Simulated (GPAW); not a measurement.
LuAs, 2 atoms in the cell. Symmetry: Fm-3m, No. 225, cubic system. The conventional cell has a = 5.676 Å, b = 5.676 Å, c = 5.676 Å, α = 90.00°, β = 90.00°, γ = 90.00°. Lu (site symmetry m-3m) is surrounded by 6 As at 2.84 Å. Around As (site symmetry m-3m) lie 6 Lu at 2.84 Å. The cell is a database's computed one.

* Program: GPAW 26.7.0
* Task: single point
* Functional: PBE
* Potentials or basis: GPAW PAW data sets (gpaw-data 1.2.1)
* Cutoff: 800 eV
* Basis: pw
* k mesh: 8 × 8 × 8
* Occupations: gaussian, width 0.02 eV
* Spin: no spin polarisation
* Maxiter: 150

Potentials or basis: GPAW PAW data sets (gpaw-data 1.2.1), pw.

Run with:

```bash
$ OMP_NUM_THREADS=1 python run.py
```

Hardware: 1 thread of Arm Neoverse V1, on a shared host.

Question: Estimate the wall time of this run.

Answer: Wall time 43 s on 1 thread of Arm Neoverse V1, on a shared host, peak memory 0.22 GiB. Counts: scf iterations 10, plane waves 2397, bands 29, k points 29.
